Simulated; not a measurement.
## Density of states of MgCl2

```
CELL_PARAMETERS angstrom
1.79800 1.03808 5.86300
-1.79800 1.03808 5.86300
0.00000 -2.07615 5.86300
ATOMIC_POSITIONS crystal
Mg 0.00000 0.00000 0.00000
Cl 0.25000 0.25000 0.25000
Cl 0.75000 0.75000 0.75000
```

The cell is COD entry 9009129, as deposited and not checked against the literature; nothing was relaxed. Its inner coordinates are ideal values, not refined ones.

Level of theory: DFT, PBE, all-electron LAPW, scalar-relativistic.

The runs use a Γ-centred 8×8×8 k mesh, Fermi–Dirac smearing of 0.03 eV, basis error target 1 meV/atom, no spin polarisation.

(1) Which of the resolved shells contributes most in the top eV of the valence band?

(2) Tabulate the density of states.

## Answers

(1) Cl 3p, with 99 % of all states there; Cl 3s follows with 0 %.

(2) States per eV and cell, averaged over 0.6 eV, from -3.5 to -0.1 eV, with energies (bin centres) from the valence-band top; empty bins are left out. The partial columns, the largest 3 alone, are projections on Löwdin-orthogonalised atomic shells (those that the program's projection atoms carry: the occupied ones and, for some elements, an empty d or f shell; other empty shells have no column), summed over atoms of an element. Weights on diffuse s and p shells depend on that basis and aren't pure angular character.
| E (eV) | total | Cl 3p | Mg 3s | Cl 3s |
| --- | --- | --- | --- | --- |
| -3.3 | 1.13 | 0.92 | 0.18 | 0.02 |
| -2.7 | 4.01 | 3.51 | 0.34 | 0.09 |
| -2.1 | 1.61 | 1.54 | 0.02 | 0.01 |
| -1.5 | 3.39 | 3.28 | 0.03 | 0.01 |
| -0.9 | 6.02 | 5.91 | 0.02 | 0.01 |
| -0.3 | 3.85 | 3.80 | 0.00 | 0.01 |

Time and hardware: the run behind this (3 atoms in its input) took 23 s (wall time) on one thread (processor not recorded). The program was a development build.
